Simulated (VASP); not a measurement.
AlBiO3:

```
CELL_PARAMETERS angstrom
2.68773 1.55176 4.46445
-2.68773 1.55176 4.46445
0.00000 -3.10352 4.46445
ATOMIC_POSITIONS crystal
Al 0.22220 0.22220 0.22220
Al 0.72220 0.72220 0.72220
Bi 0.00000 0.00000 0.00000
Bi 0.50000 0.50000 0.50000
O 0.49070 0.43540 0.94820
O 0.94820 0.49070 0.43540
O 0.43540 0.94820 0.49070
O 0.44820 0.93540 0.99070
O 0.93540 0.99070 0.44820
O 0.99070 0.44820 0.93540
```

```yaml
Program: VASP 6.6.1
Task: relaxation of cell and atoms
Functional: PBE
Potentials_or_basis: VASP PAW PBE potentials, release 64 (Al, Bi_d, O)
Cutoff: 520 eV
k_mesh: 6 × 6 × 6
Occupations: gaussian, width 0.1 eV
Spin: no spin polarisation
```

At the start: pressure 6.6 GPa; volume 11.17 Å³/atom.

Task: How do energy, volume and symmetry change on relaxing?

Result: Over 22 steps the energy falls by 11.9 meV/atom and the volume is 11.42 Å³/atom (+2.2 %); space group R3c (No. 161, to 0.05 Å).

The path:
```tsv
step	energy change (eV)	largest force (eV/Å)	pressure (GPa)	volume (Å³)
1	0.0000	0.6474	6.60	111.72
2	0.0112	0.5305	-6.65	119.32
3	-0.0892	0.0950	-0.27	115.31
4	-0.0892	0.0968	-0.15	115.23
5	-0.0918	0.0717	-0.02	115.08
6	-0.0926	0.0935	0.10	114.95
7	-0.0948	0.0852	-0.04	114.94
8	-0.0997	0.0944	-0.41	114.92
9	-0.1026	0.1882	-1.07	114.86
10	-0.1035	0.1894	-1.00	114.78
11	-0.1059	0.1925	-0.71	114.54
12	-0.1089	0.1996	-0.14	114.07
13	-0.1065	0.2154	1.09	113.12
14	-0.1095	0.2041	0.18	113.80
15	-0.1112	0.1814	0.18	113.82
16	-0.1150	0.1139	0.18	113.87
17	-0.1180	0.0298	0.17	113.96
18	-0.1180	0.0284	0.18	113.95
19	-0.1182	0.0336	0.02	114.07
20	-0.1182	0.0386	-0.15	114.20
21	-0.1184	0.0273	-0.10	114.21
22	-0.1185	0.0027	0.01	114.21
```

Final structure:
```
CELL_PARAMETERS angstrom
2.71039 1.56484 4.48808
-2.71039 1.56484 4.48808
0.00000 -3.12969 4.48808
ATOMIC_POSITIONS crystal
Al 0.22144 0.22144 0.22144
Al 0.72144 0.72144 0.72144
Bi 0.99552 0.99552 0.99552
Bi 0.49552 0.49552 0.49552
O 0.50959 0.42047 0.94948
O 0.94948 0.50959 0.42047
O 0.42047 0.94948 0.50959
O 0.44948 0.92047 0.00959
O 0.92047 0.00959 0.44948
O 0.00959 0.44948 0.92047
```

Time and hardware: the PBE cell relaxation behind this (10 atoms in its input) needed 7.8 min on 2 MPI ranks of Intel Xeon 6975P-C (Granite Rapids). The command was `mpirun -np 2 vasp_std > vasp.out`. The host was shared, so the time is rough.
